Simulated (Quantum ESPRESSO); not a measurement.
AlAs:

```
CELL_PARAMETERS angstrom
0.00000 2.83040 2.83040
2.83040 0.00000 2.83040
2.83040 2.83040 0.00000
ATOMIC_POSITIONS crystal
As 0.75000 0.75000 0.75000
Al 0.00000 0.00000 0.00000
```

* Program: Quantum ESPRESSO 7.5
* Task: phonons
* Functional: BLYP
* Potentials or basis: PseudoDojo 0.4.1 SR PBE standard
* Cutoff: 1143 eV
* Density cutoff: 4572 eV
* k mesh: 6 × 6 × 6, shifted
* Occupations: fermi-dirac, width 0.05 eV
* Spin: no spin polarisation
* Mixing beta: 0.5
* Most SCF iterations: 120
* SCF threshold: 4e-10 Ry

The cell and the atoms were relaxed first, to 24.34 Å³/atom (a = 4.099 Å, b = 4.099 Å, c = 4.099 Å, α = 60.00°, β = 60.00°, γ = 60.00°), and the response was taken there.

The first run showed a gap, so the response started from a second, tighter run with fixed occupations.

Q: How polar is the lattice: what are the Born charges, the two dielectric constants and the LO-TO splitting?

A: Born charges ±2.22 e; dielectric constants 9.22 (electrons alone) and 11.48 (static); transverse and longitudinal modes at 332 and 371 cm⁻¹.

Caveat: the potentials were made for another functional, which shifts forces and pressure.

The BLYP phonon run behind this took 7.6 min on one thread of Intel Xeon 6975P-C (Granite Rapids). The host was shared with other jobs, which can slow a run.
